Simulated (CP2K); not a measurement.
Runs of CP2K 2026.2 on Sn2Ir. The structure is cubic, space group Fm-3m (No. 225). Conventional cell: a = 6.338 Å, b = 6.338 Å, c = 6.338 Å, α = 90.00°, β = 90.00°, γ = 90.00°. Ir (site symmetry m-3m) has 8 Sn at 2.74 Å as nearest neighbours. Sn (site symmetry -43m) has 4 Ir at 2.74 Å as nearest neighbours. 

| task | level | potentials or basis | smearing | EPS_DEFAULT | NGRIDS | points a segment of the path (NPOINTS) | bands added on the path | CUTOFF of the grids | gap on the mesh (eV) | pressure (GPa) | V0 of scaled cells (Å³/atom) | B0 (GPa) |
| --- | --- | --- | --- | --- | --- | --- | --- | --- | --- | --- | --- | --- |
| band structure | LDA | GTH_POTENTIALS Ir GTH-PADE-q17, Sn GTH-PADE-q4; TZVP-MOLOPT-PBE-GTH basis | fermi-dirac 0.05 eV | 1.0E-9 | 4 | 10 | 6 | 450 Ry | none | -3.3 | - | - |
| band structure | r2SCAN | POTENTIAL_UZH Ir GTH-SCAN-q17, Sn GTH-SCAN-q4; TZVP-MOLOPT-SCAN-GTH basis | fermi-dirac 0.05 eV | 1.0E-9 | 4 | 10 | 6 | 675 Ry | none | -7.3 | - | - |
| equation of state | LDA | GTH_POTENTIALS Ir GTH-PADE-q17, Sn GTH-PADE-q4; TZVP-MOLOPT-PBE-GTH basis | fermi-dirac 0.1 eV | 1.0E-10 | 4 | - | - | 450 Ry | - | - | 20.72 | (a) |
| equation of state | LDA | GTH_POTENTIALS Ir GTH-PADE-q17, Sn GTH-PADE-q4; TZVP-MOLOPT-PBE-GTH basis | fermi-dirac 0.0259 eV | 1.0E-10 | 5 | - | - | 450 Ry | - | - | 20.69 | (b) |

Alike in all rows: no spin polarisation; cell as given; k mesh 7 × 7 × 7.

Question: Estimate the missing entries.

Answer: (a) 142; (b) 145.

Caveats: the basis of atomic orbitals isn't converged, which shifts pressures, moduli and gaps.

A k mesh can miss the band edges, and the runs leave out spin-orbit coupling on Ir, Sn.

A gap of «none» marks a metal or a gap under the smearing width.

Not every run made on this cell is shown here.

Wall-clock times with 3 atoms in the input: LDA band structure, 42 s; r2SCAN band structure, 80 s; LDA equation of state (2 runs), 5.4 to 6.3 min each. They ran on one thread of various Arm Neoverse and Intel Xeon processors. Each time covers all that its run computed. The hosts were shared with other jobs, which can slow a run.
